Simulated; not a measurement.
## Settings compared: Sr2CoReO6

The input file (plane waves):

```yaml
crystal:
  lattice:
    - [0.0, 5.589231, 0.0]
    - [5.589231, 0.0, 0.0]
    - [2.794615, 2.794615, -3.994475]
  atoms:
    - { symbol: O, position: [0.2282, 0.2897, 0.0] }
    - { symbol: O, position: [0.2897, 0.7718, 0.0] }
    - { symbol: O, position: [0.7718, 0.7103, 0.0] }
    - { symbol: O, position: [0.7103, 0.2282, 0.0] }
    - { symbol: Co, position: [0.0, 0.0, 0.0] }
    - { symbol: Re, position: [0.5, 0.5, 0.0] }
    - { symbol: Sr, position: [0.75, 0.25, 0.5] }
    - { symbol: Sr, position: [0.25, 0.75, 0.5] }
    - { symbol: O, position: [0.2575, 0.2575, 0.485] }
    - { symbol: O, position: [0.7425, 0.7425, 0.515] }
  symmetry: { tolerance: 0.0003 }
kpoints:
  mp_grid: { grid: [5, 5, 5], shift: [0, 0, 0] }
magnetization:
  spin_polarized: false
scf:
  occupations: { method: fermi_dirac }
hamiltonian:
  pseudopotentials: { kind: paw }
  xc: pbe
basis:
  ecutwfc: 420
output:
  forces: true
  stress: true
  eigenvalues: true
```

The command:

```bash
dft run input.yaml --threads 1 --pin off --max-ram 2560MiB --backend cpu --events-out ev --progress --plain --runs-dir out
```

Origin of the cell: a database entry, scaled a little.

The smearing width isn't typed, so it takes its default of 0.1 eV.

Output of this run (shortened):

```
Pseudopotentials: kind: paw
Pseudopotential: O, paw, valence charge 6, recommended cutoff 420 eV (normal), O.paw
Pseudopotential: Co, paw, valence charge 17, recommended cutoff 420 eV (normal), Co.paw
Pseudopotential: Re, paw, valence charge 15, recommended cutoff 420 eV (normal), Re.paw
Pseudopotential: Sr, paw, valence charge 10, recommended cutoff 420 eV (normal), Sr.paw
Functional definition: PBE
  exchange = pbe_x(kappa = kappa, mu = beta*pi^2/3)
  correlation = pbe_c(beta = beta)
Crystal: 10 atoms, lattice volume = 124.785 Å³
Basis set: ecut = 420 eV, 2429 PW (Γ), exchange–correlation on 80×80×80 points (8 copies of the dense FFT grid, shifted against one another)
Bands: 54, of which v1, the nominal top of the filled ones, is band 44 counted from 1 (43 counted from 0)
Symmetry: 8 space group operations
[… 10 lines left out …]
Initial density: superposition of atomic densities (neutral atoms: chi_scale 0, normalization atom), corrected by the library's trained network
Functional: x = pbe(κ = 0.804, μ = 0.219515), c = pbe(β = 0.066725)
SCF iter   1: F=—  HF=-26492.398010 eV  Δρ=5.76e-3  dr2=3.47e-2  defer=18
SCF iter   2: F=—  HF=-26492.400462 eV  Δρ=2.42e-3  dr2=6.50e-3  defer=21
SCF iter   3: F=—  HF=-26492.400358 eV  Δρ=9.24e-4  dr2=1.04e-3  defer=21
SCF iter   4: F=—  HF=-26492.400309 eV  Δρ=2.54e-4  dr2=6.26e-5  defer=21
SCF iter   5: F=—  HF=-26492.400281 eV  Δρ=2.65e-4  dr2=3.70e-5  defer=21
SCF iter   6: F=—  HF=-26492.400276 eV  Δρ=5.50e-5  dr2=4.98e-6  defer=22
SCF iter   7: F=—  HF=-26492.400276 eV  Δρ=1.88e-5  dr2=4.82e-7  defer=22
SCF iter   8: F=—  HF=-26492.400276 eV  Δρ=1.11e-5  dr2=2.25e-7
SCF iter   9: F=-26492.400276 eV  HF=-26492.400276 eV  Δρ=2.71e-6  dr2=1.27e-8
SCF 1 converged in 9 iterations: F = -26492.400276 eV  dr2 = 1.27e-8
SCF converged after 9 iterations
Free energy (F): -26492.400276 eV
Harris-Foulkes:  -26492.400276 eV  (|F-HF|=6.00e-9)
Internal energy: -26492.167538 eV  (E = F + TS)
E sigma→0 (E₀):  -26492.283907 eV
Entropy (-TS):   -0.232738 eV (-23.274 meV/atom)
Fermi energy:    12.311364 eV
--- Per-component energies (eV) ---
  E_band       = -660.805901
  E_kinetic    = 2525.313639
  E_local      = -8337.749777  (includes V_loc(G=0)·N_el)
  E_nonlocal   = 1200.764236
  E_hartree    = 3136.280151
  E_xc         = -1350.134161
  E_vxc        = -1395.192081  (∫ρ·V_xc dr)
  E_paw        = -16511.218092  (= ΣΔE_a)
  E_vpaw       = -926.523049  (= ΣTr[D̂ρ^β])
  E_aug_tail   = 0.014742  (compensation charges beyond the density's cutoff)
  E_ewald      = -7155.438276
  E_smearing   = -0.232738  (= −TS)
  Σ components = -26492.400276   (vs F -26492.400276, Δ=0.00e0)
--- Forces (eV/Å), atoms counted from 1 ---
  atom   1  O     -0.212324    -0.497134     0.000000
  atom   2  O      0.497134    -0.212324    -0.000000
  atom   3  O      0.212324     0.497134    -0.000000
[… 2 lines left out …]
  atom   6  Re     0.000000     0.000000     0.000000
  atom   7  Sr     0.000000     0.000000     0.000000
  atom   8  Sr    -0.000000    -0.000000    -0.000000
  atom   9  O     -0.000000    -0.000000    -0.099059
  atom  10  O      0.000000     0.000000     0.099059
  max |Σ_I F_I| component: 1.11e-16 eV/Å
--- Stress (GPa, compression-positive) ---
       -2.138274      -0.000001      -0.000000
        0.000001      -2.138274      -0.000000
       -0.000000      -0.000000      -3.517991
  P = ⅓ Tr σ = -2.5982 GPa (-25.982 kbar)
```

The same input was run again with these changes:

1. `scf.initial_density.chi_scale` default → 0.1; `basis.ecutwfc` 420 → "40.4 Ry"
2. `scf.initial_density.chi_scale` default → 0.0; `basis.xc_grid` default → 2
3. `crystal.symmetry` { tolerance: 0.0003 } → { detect: false }; `hamiltonian.hubbard` default → { sites: [{ species: Co, l: d, u_eff: 6.0 }], double_counting: amf }
4. `scf.convergence.dr2_threshold` default → 1.0e-08; `kpoints.mp_grid.shift` [0, 0, 0] → [0.5, 0.5, 0.5]

```json
{"run": "base", "end": "converged", "SCF iterations": "9", "P (GPa)": "-2.60", "max force component (eV/Å)": "0.497", "moment (μB)": "–", "ΔE(σ→0) (meV/atom)": "0"}
{"run": "1", "end": "converged", "SCF iterations": "14", "P (GPa)": "-2.61", "max force component (eV/Å)": "0.496", "moment (μB)": "–", "ΔE(σ→0) (meV/atom)": "-4.10"}
{"run": "2", "end": "converged", "SCF iterations": "13", "P (GPa)": "-2.60", "max force component (eV/Å)": "0.497", "moment (μB)": "–", "ΔE(σ→0) (meV/atom)": "0.00"}
{"run": "3", "end": "converged", "SCF iterations": "34", "P (GPa)": "-1.31", "max force component (eV/Å)": "0.762", "moment (μB)": "–", "ΔE(σ→0) (meV/atom)": "–"}
{"run": "4", "end": "converged", "SCF iterations": "11", "P (GPa)": "-2.59", "max force component (eV/Å)": "0.504", "moment (μB)": "–", "ΔE(σ→0) (meV/atom)": "0.51"}
```

Energies are compared only where functional, datasets, charge and starting cell are the same.

Caveats of the base run: no spin polarisation, so a magnetic state may lie lower; no spin-orbit coupling, though heavy elements are present; the k mesh is coarse if the cell is a metal.

Run 4: the k mesh keeps only part of the crystal's symmetry.

Time of the base run: 5.2 s of wall time on 1 CPU thread(s) of a shared host, from the program's own first density.
